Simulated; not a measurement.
TiNi:

```
CELL_PARAMETERS angstrom
2.98807 0.00000 0.00000
0.00000 2.98807 0.00000
0.00000 0.00000 2.98807
ATOMIC_POSITIONS crystal
Ni 0.00000 0.00000 0.00000
Ti 0.50000 0.50000 0.50000
```

The cell comes from a database or a generator and needn't be the stable form of this composition.

Program: an electronic-structure code. Alike in all runs: task single point; level PBEsol; potentials or basis built-in PAW; cell as given; cutoff (eV) 420; smearing fermi-dirac 0.05 eV. Hardware: 2 threads of Intel(R) Xeon(R) Platinum 8488C (Sapphire Rapids), with other jobs on the host.

Q: Order these runs on this cell by their wall time, lowest first.
A. spin collinear, ferromagnetic start; k mesh 9 × 9 × 9
B. spin collinear, program default start; fixed moment (μB) 0.0; k mesh 8 × 8 × 8
C. spin non-collinear, random start; k mesh 7 × 7 × 7

A: B (0.79 s), A (2.3 s), C (5 s).

Caveats: the starting moments weren't kept (some runs); the total moment is fixed, so each spin has its own Fermi level (some runs).
